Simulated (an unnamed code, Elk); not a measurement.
# Density of states of CdTe

```xyz
2
Lattice="0.0000 3.0666 3.0666 3.0666 0.0000 3.0666 3.0666 3.0666 0.0000" Properties=species:S:1:pos:R:3 pbc="T T T"
Cd    0.0000    0.0000    0.0000
Te    3.0666    3.0666    3.0666
```

The conventional cell has a = 6.133 Å, b = 6.133 Å, c = 6.133 Å, α = 90.00°, β = 90.00°, γ = 90.00°. Cd (atom 1) has 6 Te at 3.07 Å as nearest neighbours. Te (atom 2) is surrounded by 6 Cd at 3.07 Å.

Structure from Materials Project entry mp-2388 (possibly hypothetical), not relaxed further.

Spin–orbit coupling is left out, though it moves levels of the heavy atoms by tenths of an eV or more.

Level of theory: Elk 11.2.3 with local patches, DFT, PBE, all-electron APW+lo, Dirac cores, scalar-relativistic bands.

The runs use a Γ-centred 8×8×8 k mesh, Fermi–Dirac smearing of 0.0544 eV, R·Kmax = 8 on the mean sphere radius, lmax = 10, no spin polarisation; the unnamed code's LAPW agrees with Elk's plain run of this crystal in finding no gap (where the two part, Elk's levels and gaps are left out).

(1) Which of the resolved shells contributes most within 0.3 eV of the Fermi level?

(2) Where is the centre of the filled Cd d states between -15 eV and the top of the filled states?

(3) Tabulate the density of states.

## Answers

(1) Te p, with 44 % of all states there; Cd s follows with 10 %.

(2) -8.05 eV from the Fermi level.

(3) States per eV and cell, averaged over 0.4 eV, from -8.6 to 5.9 eV, with energies (bin centres) from the Fermi level; empty bins are left out. The partial columns, the largest 3 alone, are parts inside the muffin-tin spheres by angular momentum, or the part between the spheres (interstitial), summed over atoms of an element.
```tsv
E (eV)	total	Cd d	interstitial	Te p
-8.5	5.28	4.95	0.27	0.04
-8.1	16.19	15.22	0.74	0.09
-7.7	4.15	3.80	0.17	0.02
-7.4	0.31	0.26	0.01	0.00
-5.0	0.11	0.00	0.05	0.03
-4.7	0.63	0.02	0.29	0.16
-4.3	1.44	0.04	0.66	0.38
-3.9	1.68	0.05	0.77	0.46
-3.5	0.73	0.02	0.32	0.20
-3.1	0.56	0.01	0.25	0.18
-2.7	0.99	0.02	0.46	0.35
-2.3	1.08	0.02	0.49	0.42
-2.0	1.49	0.04	0.66	0.62
-1.6	1.63	0.05	0.70	0.72
-1.2	1.58	0.05	0.64	0.75
-0.8	1.68	0.07	0.64	0.85
-0.4	1.52	0.07	0.55	0.81
0.0	0.63	0.03	0.22	0.31
0.4	0.20	0.00	0.08	0.03
0.7	0.28	0.00	0.11	0.05
1.1	0.40	0.01	0.16	0.07
1.5	0.59	0.01	0.22	0.12
1.9	0.93	0.02	0.35	0.21
2.3	1.13	0.02	0.44	0.23
2.7	1.07	0.02	0.45	0.18
3.1	0.37	0.00	0.16	0.06
3.4	0.04	0.00	0.02	0.01
3.8	0.44	0.00	0.24	0.05
4.2	1.14	0.01	0.63	0.11
4.6	1.84	0.04	1.07	0.15
5.0	2.12	0.06	1.28	0.17
5.4	1.32	0.03	0.76	0.13
5.8	1.39	0.03	0.77	0.18
```

Wall times with 2 atoms in the input: unnamed code, 14 s, on one thread (processor not recorded). The unnamed code was a development build.
